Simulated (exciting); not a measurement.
Runs of exciting sodium on HfS2. It takes space group P-3m1 (No. 164, trigonal). Conventional cell: a = 3.640 Å, b = 3.640 Å, c = 6.056 Å, α = 90.00°, β = 90.00°, γ = 120.00°. Hf (site symmetry -3m) has 6 S at 2.54 Å as nearest neighbours. Around S (site symmetry 3m) lie 3 Hf at 2.54 Å. The cell is a database's computed one.

```csv
task,level,spin,k mesh,smearing,outputlevel,reducebf,nempty,maxscl,DOS window about the Fermi level (Ha),rgkmax,other keys,gap on the mesh (eV)
single point,LDA,"collinear, ferromagnetic start",5 × 5 × 3,fermi-dirac 0.05 eV,normal,0.5,28,90,-,7.5,-,1.11
band structure,B86bPBE,off,8 × 8 × 5,methfessel-paxton 0.05 eV,normal,-,16,60,-,6.5,-,1.21
density of states,PBEsol+TS,off,8 × 8 × 5,gaussian 0.05 eV,high,-,16,60,"[-0.3, 0.3] Ha",6.5,cfdamp = 0.3; lmaxinr = 1,1.11
effective masses,PBE+TS,"SOC, no magnetisation",5 × 5 × 3,gaussian 0.01 eV,normal,-,28,60,-,6.5,-,(a)
```

Alike in all rows: potentials or basis all-electron LAPW+lo, shipped species files, valence relativity iora*; cell as given.

Problem. Fill in the values left out.

Solution. (a) 1.20.

Caveats: spin-orbit coupling is left out, which moves the levels of the heavy elements (some runs); an odd mesh through Γ misses points on the zone boundary, where band edges often lie (some runs); the tetrahedron DOS on this energy grid can lose part of the weight of narrow d or f bands (some runs); the dispersion energy is computed afterwards and isn't part of the total energy (some runs); the masses are finite differences along the axes, which mix bands that are degenerate at the k point (some runs).

A k mesh can miss the band edges, and rows without SOC leave out spin-orbit coupling on Hf.

Timing: 4 timed runs behind this (inputs of 3 atoms) took 2.7 to 3.7 min of wall time each, on one thread of Arm Neoverse V1. For example: B86bPBE band structure, 2.7 min; LDA single point, 3.5 min. Each time covers all that its run computed. The hosts were shared, so the times are rough.
